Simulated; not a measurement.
# Run on GdMg3 (Fm-3m) — no U

Theory: DFT, PBE, PAW with the program's default frozen-core files, scalar-relativistic.

Command: `dft run input.yaml --threads 2 --pin off --max-ram 6144MiB --backend cpu --events-out ev --progress --plain --runs-dir out`

```yaml
crystal:
  lattice:
    - [0.0, 3.655, 3.655]
    - [3.655, 0.0, 3.655]
    - [3.655, 3.655, 0.0]
  atoms:
    - { symbol: Gd, position: [0.0, 0.0, 0.0], spin: 7.0 }
    - { symbol: Mg, position: [0.5, 0.5, 0.5] }
    - { symbol: Mg, position: [0.25, 0.25, 0.25] }
    - { symbol: Mg, position: [0.75, 0.75, 0.75] }
magnetization:
  spin_polarized: true
kpoints:
  mp_grid: { grid: [6, 6, 6] }
scf:
  occupations: { method: fermi_dirac, width: 0.03 }
hamiltonian:
  xc: pbe
  pseudopotentials: { kind: paw }
output:
  forces: true
  stress: true
  eigenvalues: true
  hubbard: { sites: [{ species: Gd, l: f }] }
  populations: true
  write_density: true
  write_potential: true
  elf: true
  volumetric_format: npy
```

Log:

```
Gd: projections on atomic orbitals take those of the free atom [Kr 4d10] 4f7 5s2 5p6 5d1 6s2, of charge +0.00 (hamiltonian.pseudopotentials.projection_atoms); the dataset's partial waves leave at most 2.5e-4 of an orbital's norm unspanned inside its sphere
Engine: dft
Pseudopotentials: kind: paw
Pseudopotential: Gd, paw, valence charge 18, recommended cutoff 420 eV (normal), Gd.paw
Pseudopotential: Mg, paw, valence charge 10, recommended cutoff 420 eV (normal), Mg.paw
Functional definition: PBE
  parameter kappa = 0.804
  parameter beta = 0.06672455060314922
  exchange = pbe_x(kappa = kappa, mu = beta*pi^2/3)
  correlation = pbe_c(beta = beta)
Crystal: 4 atoms, lattice volume = 97.654 Å³
Basis set: ecut = 420 eV, 1917 PW (Γ), exchange–correlation on 72×72×72 points (8 copies of the dense FFT grid, shifted against one another)
Bands: 33, of which v1, the nominal top of the filled ones, is band 24 counted from 1 (23 counted from 0)
Symmetry: 48 space group operations
Space group: Fm-3m (ITA 225), of the structure as read, at distance tolerance 4.6e-5 Å
Magnetic group: BNS 225.116 (UNI 1618), of the structure as read, at distance tolerance 4.6e-5 Å
k-points: 16 of 216
Non-local potential: Gd, projectors of the file, l = 0: 3, l = 1: 2, l = 2: 2, l = 3: 3
Non-local potential: Mg, projectors of the file, l = 0: 3, l = 1: 2, l = 2: 1
PAW form: soft (Blöchl's): semilocal exchange-correlation on the pseudo side does not see the compensation charge
PAW one-centre angular grid: Gd, 590 points (default); XC on 64 Gauss nodes
PAW one-centre angular grid: Mg, 110 points (default); XC on 64 Gauss nodes
Initial density: superposition of atomic densities (chi_scale 0.1, normalization cell)
Starting moments: Σ|m| = 7 μB on 1 of 4 sites
Initial wavefunctions: pseudopotential atomic-orbital guess
Functional: x = pbe(κ = 0.804, μ = 0.2195149727645171), c = pbe(β = 0.06672455060314922)
iter 1 solved again at ethr=5.93e-4 eV; its pass at ethr=3.10e-3 eV (dr2=2.85e-1 eV) is discarded
SCF iter   1: F=—  HF=-15103.855282 eV  |F-HF|=—  |Δ(HF+E_count)|=         —  Δρ=1.52e-2 (↑7.99e-3 ↓1.52e-2)  dr2=2.82e-1  dr2_m=7.52e-2  M=6.949 μB ∫|m|=7.039 μB  β_m=0.30  ethr=5.93e-4  ⟨swp⟩=1.0  Hψ=5225  notcnv=0
Mixer restart at iter 1: flushing history
[...]
SCF iter   8: F=—  HF=-15103.986098 eV  |F-HF|=—  |Δ(HF+E_count)|=   1.23e-5  Δρ=1.63e-5 (↑9.15e-6 ↓1.63e-5)  dr2=5.55e-7  dr2_m=5.98e-8  M=7.185 μB ∫|m|=7.293 μB  β_m=0.98  ethr=8.97e-9  ⟨swp⟩=2.3  Hψ=1712  notcnv=0  defer=7
SCF iter   9: F=—  HF=-15103.986098 eV  |F-HF|=—  |Δ(HF+E_count)|=   1.27e-7  Δρ=4.10e-6 (↑3.13e-6 ↓4.10e-6)  dr2=3.66e-8  dr2_m=1.92e-9  M=7.185 μB ∫|m|=7.293 μB  β_m=0.92  ethr=1.16e-9  ⟨swp⟩=2.0  Hψ=1811  notcnv=0  defer=7
SCF iter  10: F=-15103.986098 eV  HF=-15103.986098 eV  |F-HF|=6.25e-8  |Δ(HF+E_count)|=   3.15e-8  Δρ=7.57e-6 (↑1.03e-6 ↓7.57e-6)  dr2=5.08e-8  dr2_m=1.53e-8  M=7.185 μB ∫|m|=7.293 μB  ethr=7.63e-11  ⟨swp⟩=7.6  Hψ=6326  notcnv=0
SCF 1 converged in 10 iterations: F = -15103.986098 eV  dr2 = 5.08e-8
  greatest PAW one-centre occupation: 1.000 electrons in one spin orbital (limit 2), on the Mg atom at site 3 (counted from 0), in its partial waves of l = 0
SCF converged after 10 iterations
Magnetization: 7.1846 μB (27.5923 up, 20.4077 down)
Absolute magnetization: 7.2933 μB (∫|ρ↑−ρ↓|, with the PAW one-centre terms)
Spin contamination: 0.0253 ħ² per cell (⟨S²⟩ above its minimum at these occupations)
[...]
  E_nonlocal   = 577.700426
  E_hartree    = 2607.860612
  E_xc         = -318.532642
  E_vxc        = -362.969666  (∫ρ·V_xc dr)
  E_paw        = -7326.832445  (= ΣΔE_a)
  E_vpaw       = -187.636988  (= ΣTr[D̂ρ^β])
  E_aug_tail   = -0.000007  (compensation charges beyond the density's cutoff)
  E_ewald      = -4303.516889
  E_smearing   = -0.008312  (= −TS)
  E_closure    = -0.000000  (closes the sum)
  Σ components = -15103.986098   (vs F -15103.986098, Δ=0.00e0)
--- Forces (eV/Å), atoms counted from 1 ---
  atom   1  Gd    -0.00000000    -0.00000000    -0.00000000
  atom   2  Mg     0.00000000    -0.00000000    -0.00000000
  atom   3  Mg     0.00000000    -0.00000000     0.00000000
  atom   4  Mg     0.00000000     0.00000000    -0.00000000
  max |Σ_I F_I| component: 3.47e-18 eV/Å
--- Stress (GPa, compression-positive) ---
        0.748856      -0.000000      -0.000000
        0.000000       0.748856      -0.000000
       -0.000000       0.000000       0.748856
  P = ⅓ Tr σ = 0.7489 GPa (7.489 kbar)
--- Band table (eV; the first three rows and the last of 32) ---
  k-point 0 ↑: bands = ["-67.5035", "-67.4571", "-67.4568", "-37.2486", "-34.2561", "-34.2561", "-34.2561", "-34.2129", "-34.2129", "-34.2129", "-34.2090", "-34.2090", "-34.2090", "-14.6922", "-14.6922", "-14.6922", "1.7514", "3.2535", "3.2803", "3.2803", "3.2803", "3.3075", "3.3075", "3.3075", "7.2624", "7.2624", "7.2624", "8.7686", "8.7686", "10.2148", "10.2148", "10.2148", "10.6751"]
  k-point 1 ↑: bands = ["-67.5035", "-67.4571", "-67.4568", "-37.2486", "-34.2562", "-34.2562", "-34.2561", "-34.2127", "-34.2127", "-34.2124", "-34.2095", "-34.2092", "-34.2092", "-14.6968", "-14.6929", "-14.6929", "2.0221", "3.2561", "3.2794", "3.2825", "3.2825", "3.3041", "3.3041", "3.3076", "6.6247", "7.3339", "7.3339", "8.4627", "8.4627", "9.5937", "10.8620", "10.8620", "11.3638"]
  k-point 2 ↑: bands = ["-67.5035", "-67.4570", "-67.4569", "-37.2486", "-34.2564", "-34.2564", "-34.2559", "-34.2120", "-34.2120", "-34.2113", "-34.2106", "-34.2097", "-34.2097", "-14.7059", "-14.6942", "-14.6942", "2.7964", "3.2611", "3.2780", "3.2864", "3.2864", "3.2980", "3.2980", "3.3078", "5.3498", "7.2372", "7.2372", "8.6891", "8.6891", "9.0041", "10.3805", "10.8300", "10.8300"]
  k-point 15 ↓: bands = ["-67.5101", "-67.4565", "-67.4564", "-34.2654", "-34.2639", "-34.2631", "-34.2288", "-34.2124", "-34.2106", "-34.2097", "-34.2092", "-34.2091", "-34.1324", "-12.4432", "-12.4344", "-12.4302", "4.7773", "5.1532", "5.6290", "6.3759", "8.1483", "8.3928", "8.4661", "8.4734", "8.4762", "8.4827", "8.4913", "8.8213", "9.5722", "9.8721", "10.3840", "10.9380", "13.2162"]
--- Löwdin populations: 4 sites ---
  site symbol       q [e]    m [muB]
     0     Gd     19.4469     7.2950
     1     Mg      9.0733    -0.0317
     2     Mg      9.1322    -0.0196
     3     Mg      9.1322    -0.0196
  spilling = 0.025319 (of n_electrons = 48.000000)
--- Occupation matrices: 1 shell (Löwdin-built; ε = 2.00e-2, provisional) ---
  Gd0 f_4F: site group Oh (m-3m)
  Gd0 f_4F up     Tr n = 6.9973  λ = 0.999 1.000 1.000 1.000 1.000 1.000 1.000  [7× z3 0.14 (T1u 0.43) T1u(0.43)]
  Gd0 f_4F dn     Tr n = 0.1334  λ = 0.005 0.012 0.012 0.012 0.031 0.031 0.031  [7× z3 0.14 (T1u 0.43) T1u(0.43)]
  Tr n, λ and their labels are of the run-group-symmetrised matrices; stabiliser: 48 of 96 elements of G0×{1,Θ} (closed), max defect 4.0e-15 at τ = 4.2e-3
```

populations.tsv:

```
# site	symbol	l	j	q_up	q_dn
# orbitals = lowdin
# n_electrons = 48.000000
# spilling = 0.025319
# projection_atom_Gd: [Kr 4d10] 4f7 5s2 5p6 5d1 6s2
0	Gd	0_5S	-	0.994950	0.995956
0	Gd	0_6S	-	0.578462	0.497695
0	Gd	1_5P	-	2.997258	2.993293
0	Gd	2_5D	-	1.802985	1.455664
0	Gd	3_4F	-	6.997284	0.133377
1	Mg	0_2S	-	0.998598	0.998560
1	Mg	0_3S	-	0.522250	0.553967
1	Mg	1_2P	-	2.999968	2.999963
2	Mg	0_2S	-	0.997263	0.997134
2	Mg	0_3S	-	0.559183	0.578915
2	Mg	1_2P	-	2.999881	2.999855
3	Mg	0_2S	-	0.997263	0.997134
3	Mg	0_3S	-	0.559183	0.578915
3	Mg	1_2P	-	2.999881	2.999855
```

Site moments (μB): Gd1 7.04, Mg2 -0.03, Mg3 0.01, Mg4 0.01. Cell moment 7.18 μB.

The magnetic group in the log treats spin as a scalar label, without spin–orbit coupling.

Spin–orbit coupling is left out although heavy atoms are present. With open f shells a run can end in a state that isn't the lowest. These are results for the start and cell typed. The real compound can order otherwise, in a larger cell, or not at all, since semilocal functionals at zero temperature often overstate magnetism.

It took 1.8 s on 2 threads of AMD EPYC 9R45 96-Core Processor (Zen 5) (shared host), peak memory 0.48 GiB.
